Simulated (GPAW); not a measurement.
The system is Cu.

```xyz
1
Lattice="-1.4428 1.4428 1.3761 1.4428 -1.4428 1.3761 1.4428 1.4428 -1.3761" Properties=species:S:1:pos:R:3 pbc="T T T"
Cu    0.0000    0.0000    0.0000
```

This isn't the form of Cu at room conditions, which is fcc.

```yaml
Program: GPAW 26.7.0
Task: relaxation of cell and atoms
Functional: PBEsol
Dispersion: D4
Potentials_or_basis: PAW data sets generated in the run's folder for this functional
Cutoff: 600 eV
Basis: pw
k_mesh: 13 × 13 × 13
Occupations: fermi-dirac, width 0.05 eV
Spin: no spin polarisation
```

At the start: pressure -3.5 GPa; volume 11.46 Å³/atom.

Question: Where does the relaxation end?

Answer: Over 3 steps the energy falls by 2.4 meV/atom and the volume is 11.21 Å³/atom (-2.1 %); space group I4/mmm (No. 139, to 0.05 Å).

The path:
| step | energy change (eV) | largest force (eV/Å) | pressure (GPa) | volume (Å³) |
| --- | --- | --- | --- | --- |
| 1 | 0.0000 | 0.0000 | -3.51 | 11.46 |
| 2 | -0.0019 | 0.0000 | -1.77 | 11.34 |
| 3 | -0.0024 | 0.0000 | 0.06 | 11.21 |

Final structure:
```
Cu
1.0
    -1.43243    1.43243    1.36641
     1.43243   -1.43243    1.36641
     1.43243    1.43243   -1.36641
Cu
1
Direct
  0.00000 0.00000 0.00000
```

Caveat: with this Cu data set, volumes or pressures lay over 1.5 % or 2 GPa off other programs in two to four cells of ten; the real-space grid changes only in steps as the cell moves; pairwise dispersion overbinds metals, which lowers pressure and volume.

The PBEsol+D4 cell relaxation behind this took 90 s of wall time on one thread of Intel Xeon Platinum 8259CL (Skylake/Cascade Lake). The host was shared, so the time is rough.
